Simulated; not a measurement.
SbPt:

```
Pt Sb
1.0
     4.12000    0.00000    0.00000
    -2.06000    3.56802    0.00000
     0.00000    0.00000    5.47000
Pt Sb
2 2
Cartesian
  0.0000 0.0000 2.7350
  0.0000 0.0000 0.0000
  2.0600 1.1893 4.1025
  0.0000 2.3787 1.3675
```

Base run:

| Item | Value |
| --- | --- |
| Program | unnamed code |
| Functional | LDA |
| Potentials or basis | all-electron LAPW, scalar-relativistic |
| Cutoff | 259 eV (chosen from the basis error) |
| Basis error allowed | 0.002 eV/atom |
| k mesh | 8 × 8 × 5 |
| Occupations | fermi-dirac, width 0.05 eV |
| Spin | no spin polarisation |

Its results: pressure 0.8 GPa.

Q: The run is repeated on the same cell with these changes: functional from LDA to r2SCAN. What comes out?

A: Pressure 5.8 GPa.

Wall time of the runs with 4 atoms in the input: LDA band structure, 55 s; r2SCAN band structure, 60 s. They ran on 2 threads of AMD EPYC (Zen 3). Each time covers all that its run computed. The hosts were shared, and the program was a development build.
